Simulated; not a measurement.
# HfSeS: further runs on the relaxed cell

One table from this session's results is given with a row withheld; the runs are named, their logs left out.

Computed with an electronic-structure code (DFT PBE+D3(BJ), scalar-relativistic, plane waves, PAW, unless a step's input says otherwise).

2 further runs of the same task are left out: 2 set aside as unsound or not needed.

## The structure to begin with

Symmetry: P3m1, No. 156, trigonal system. Conventional cell: a = 3.661 Å, b = 3.661 Å, c = 5.934 Å, α = 90.00°, β = 90.00°, γ = 120.00°. Hf (site symmetry 3m) is surrounded by 3 S at 2.54 Å and 3 Se at 2.67 Å. Se (site symmetry 3m) has 3 Hf at 2.67 Å as nearest neighbours. S (site symmetry 3m) is surrounded by 3 Hf at 2.54 Å.

Coordinates:

```
CELL_PARAMETERS angstrom
3.66117 0.00000 0.00000
-1.83059 3.17067 0.00000
0.00000 0.00000 5.93433
ATOMIC_POSITIONS crystal
Hf 0.66667 0.33333 0.98715
Se 0.00000 0.00000 0.26254
S 0.33333 0.66667 0.75030
```

It goes back to an entry of the Materials Project, which need not be the stable form.

It is the result of an earlier relaxation at this level (volume 22.96 Å³/atom; gap on the mesh: 0.54 eV).

The first run:

Input file input.yaml:

```yaml
crystal:
  lattice:
    - [3.6611701696, 0.0, 0.0]
    - [-1.8305850848, 3.1706663744, 0.0]
    - [0.0, 0.0, 5.9343330028]
  atoms:
    - { symbol: Hf, position: [0.6666666667, 0.3333333333, 0.9871544736] }
    - { symbol: Se, position: [0.0, 0.0, 0.2625406659] }
    - { symbol: S, position: [0.3333333333, 0.6666666667, 0.7503048605] }
basis:
  ecutwfc: 500
kpoints:
  mp_grid: { grid: [12, 12, 6] }
  band_path:
    path:
      - [[0.0, 0.0, 0.0], [0.5, 0.0, 0.0], [0.33333333, 0.33333333, 0.0], [0.0, 0.0, 0.0], [0.0, 0.0, 0.5], [0.5, 0.0, 0.5], [0.33333333, 0.33333333, 0.5], [0.0, 0.0, 0.5]]
      - [[0.5, 0.0, 0.5], [0.5, 0.0, 0.0]]
      - [[0.33333333, 0.33333333, 0.5], [0.33333333, 0.33333333, 0.0]]
    npoints: 14
hamiltonian:
  xc: r2scan
scf:
  occupations: { method: gaussian, width: 0.02 }
output:
  forces: true
  stress: true
  eigenvalues: true
  populations: true
  dos: { projected: true, de: 0.02, nscf_kmesh: { grid: [18, 18, 9] } }
  bader: true
```

Among the steps run: The same geometry with r2SCAN; Seeking the band edges over the whole zone (r2SCAN); Levels beside the edges (r2SCAN); Level of theory: PBE+D3(BJ) with spin-orbit coupling; Band edges anywhere in the zone (PBE+D3(BJ) with spin-orbit coupling); Levels beside the edges (PBE+D3(BJ) with spin-orbit coupling); Level of theory: LDA.

One table of the session follows, with a row left open; its other results are not shown here.

| level | gap (eV) |
| --- | --- |
| PBE+D3(BJ) | 0.54 |
| r2SCAN | ? |
| PBE+D3(BJ) with spin-orbit coupling | 0.41 |
| LDA | 0.41 |

Estimate the missing values for r2SCAN.

As computed: gap (eV): 0.86. In the column «gap (eV)» it is the highest.

All at the geometry relaxed with the first.

Time and hardware: 8 of the runs behind this (inputs of 3 atoms) needed 13 s to 3 min of wall time each (median 78 s), on 1 to 4 threads of Arm Neoverse V1 (where recorded). Among them: PBE+D3(BJ) cell relaxation, 13 s on 4 threads; LDA single point, 78 s on one thread; r2SCAN single point, 2.1 min on one thread; PBE+D3(BJ) single point with spin-orbit coupling, 3 min on one thread. Each time covers all that its run computed. Some hosts were shared, so the times are rough. The program was a development build.
